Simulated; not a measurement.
**Al₃GaN₄ (Pm), a sublattice moved along a line**

Method: DFT PBE, scalar-relativistic, plane waves, PAW. Cutoff 420 eV, Γ-centred 6×8×4 k-points, Gaussian smearing of 0.05 eV. No spin polarisation. Energies are free energies at this smearing, counted from the undisturbed cell; pressure is positive in compression.

Reference structure (relaxed at this level; it needn't be the usual structure):

```
Al Ga N
1.0
     5.08300    0.00000   -0.00018
     0.00000    3.15106    0.00000
    -0.00358    0.00000    5.45540
Al Ga N
3 1 4
Direct
  0.50017 0.50000 0.16730
  0.00065 0.50000 0.83503
  0.00094 0.00000 0.33148
  0.49941 0.00000 0.66622
  0.11010 0.00000 0.66627
  0.12283 0.50000 0.16717
  0.62584 0.50000 0.84123
  0.62366 0.00000 0.32529
```

Every Ga atom is moved by x along the Cartesian unit vector (0.707, -0.707, 0.000); the cell and all other atoms stay fixed.

```
  x (Å)  ΔE (meV/cell) force along x on the moved atoms (eV/Å) gap on the mesh (eV)
-0.3000          656.3                                     4.35                  2.83
-0.2250          370.4                                     3.27                  3.00
-0.1500          165.5                                     2.19                  3.15
-0.0750           41.7                                     1.11                  3.29
 0.0000            0.0                                     0.00                  3.37
 0.0750           42.7                                    -1.15                  3.34
 0.1500          173.7                                    -2.36                  3.29
 0.2250          398.8                                    -3.66                  3.23
 0.2625          549.0                                    -4.36                  3.20
 0.3000          725.9                                    -5.08                  3.18
```

Cost: 10 runs of about 4.5 core-minutes in all, on Intel Xeon Processor @ 2.70GHz (shared hosts).